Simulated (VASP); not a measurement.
## TiRu: relaxation of cell and atoms with r2SCAN

TiRu:

```
CELL_PARAMETERS angstrom
3.08134 0.00000 0.00000
0.00000 3.08134 0.00000
0.00000 0.00000 3.08134
ATOMIC_POSITIONS crystal
Ti 0.50000 0.50000 0.50000
Ru 0.00000 0.00000 0.00000
```

```yaml
Program: VASP 6.6.1
Task: relaxation of cell and atoms
Functional: r2SCAN
Potentials_or_basis: VASP PAW PBE potentials, release 64 (Ti_sv, Ru_pv)
Cutoff: 600 eV
k_mesh: 8 × 8 × 8
Occupations: fermi-dirac, width 0.02 eV
Spin: no spin polarisation
Dipole_correction: no
Further_INCAR_settings: ALGO = Normal; EDIFF = 1e-06; IBRION = 2; EDIFFG = -0.005; NSW = 80; ISIF = 3
```

```json
{"Relaxed volume": "14.47 Å³/atom", "Relaxed cell": "a = 3.070 Å, b = 3.070 Å, c = 3.070 Å, α = 90.00°, β = 90.00°, γ = 90.00°", "Space group after relaxing (to 0.05 Å)": "Pm-3m (No. 221)", "Energy gained by relaxing": "1.2 meV/atom", "Ionic steps": "3", "Pressure after relaxing": "0.0 GPa", "Band gap on the k mesh": "none (metal or under the smearing width)"}
```

Step by step:
```tsv
step	energy change (eV)	largest force (eV/Å)	pressure (GPa)	volume (Å³)
1	0.0000	0.0000	-2.54	29.26
2	0.0087	0.0000	5.58	28.29
3	-0.0025	0.0000	0.02	28.94
```

Final structure:
```
Ti Ru
1.0
     3.07030    0.00000    0.00000
     0.00000    3.07030    0.00000
     0.00000    0.00000    3.07030
Ti Ru
1 1
Direct
  0.50000 0.50000 0.50000
  0.00000 0.00000 0.00000
```

Levels at points of the mesh, in eV from the Fermi level:
```tsv
k point	band 10	band 11	band 12	band 13	band 14	band 15	band 16	band 17
(0.00, 0.00, 0.00)	-5.27	-1.75	-1.75	-1.75	1.57	1.57	3.20	3.20
(0.50, 0.00, 0.00)	-3.46	-2.07	-2.07	-0.99	-0.82	0.58	0.58	1.86
(0.50, 0.50, 0.00)	-3.41	-3.41	0.47	0.92	1.05	1.05	1.89	2.92
(0.50, 0.50, 0.50)	-3.89	-1.64	-1.64	-1.64	0.56	0.56	3.00	3.00
```

Wall time 2.6 min on 1 thread of Intel(R) Xeon(R) Platinum 8488C (Sapphire Rapids), on a shared host, peak memory 0.19 GiB.

Caveat: the PAW data sets were made with another functional, which shifts forces and pressure a little.
